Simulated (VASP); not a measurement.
The system is B2Ru.

```
B Ru
1.0
     2.86500    0.00000    0.00000
     0.00000    4.64500    0.00000
     0.00000    0.00000    4.04500
B Ru
4 2
Direct
  0.00000 0.80900 0.36100
  0.00000 0.19100 0.36100
  0.50000 0.30900 0.63900
  0.50000 0.69100 0.63900
  0.00000 0.00000 0.84920
  0.50000 0.50000 0.15080
```

| Property | Result |
| --- | --- |
| Program | VASP 6.6.1 |
| Task | relaxation of cell and atoms |
| Functional | PBEsol |
| Potentials or basis | VASP PAW PBE potentials, release 64 (B, Ru_pv) |
| Cutoff | 520 eV |
| k mesh | 12 × 8 × 10 |
| Occupations | gaussian, width 0.1 eV |
| Spin | no spin polarisation |

At the start: pressure -4.5 GPa; volume 8.97 Å³/atom.

**Question.** Where does the relaxation end?

**Answer.** Over 16 steps the energy falls by 6.1 meV/atom and the volume is 8.85 Å³/atom (-1.4 %); space group Pmmn (No. 59, to 0.05 Å).

The path:
| step | energy change (eV) | largest force (eV/Å) | pressure (GPa) | volume (Å³) |
| --- | --- | --- | --- | --- |
| 1 | 0.0000 | 0.5082 | -4.49 | 53.83 |
| 2 | 0.0029 | 0.6421 | 8.18 | 51.89 |
| 3 | -0.0297 | 0.2094 | 1.38 | 52.87 |
| 4 | -0.0339 | 0.0473 | -0.76 | 53.17 |
| 5 | -0.0347 | 0.0348 | -0.17 | 53.08 |
| 6 | -0.0361 | 0.0162 | 0.02 | 53.07 |
| 7 | -0.0363 | 0.0114 | 0.13 | 53.06 |
| 8 | -0.0363 | 0.0141 | -0.18 | 53.11 |
| 9 | -0.0363 | 0.0104 | -0.11 | 53.10 |
| 10 | -0.0364 | 0.0094 | 0.10 | 53.06 |
| 11 | -0.0364 | 0.0020 | 0.02 | 53.08 |
| 12 | -0.0364 | 0.0022 | 0.01 | 53.08 |
| 13 | -0.0364 | 0.0020 | 0.02 | 53.08 |
| 14 | -0.0364 | 0.0010 | -0.01 | 53.08 |
| 15 | -0.0364 | 0.0013 | -0.01 | 53.08 |
| 16 | -0.0364 | 0.0015 | 0.00 | 53.08 |

Final structure:
```
B Ru
1.0
     2.85303    0.00000    0.00000
     0.00000    4.62433    0.00000
     0.00000    0.00000    4.02317
B Ru
4 2
Direct
  0.00000 0.80366 0.36249
  0.00000 0.19634 0.36249
  0.50000 0.30366 0.63751
  0.50000 0.69634 0.63751
  0.00000 0.00000 0.84888
  0.50000 0.50000 0.15112
```

Caveat: the PAW data sets were made with another functional, which shifts forces and pressure a little.

The PBEsol cell relaxation behind this (6 atoms in its input) took 11 min (wall time) on 4 MPI ranks of Intel Xeon Platinum 8259CL (Skylake/Cascade Lake). Command: `mpirun -np 4 vasp_std > vasp.out`. The host was shared, so the time is rough.
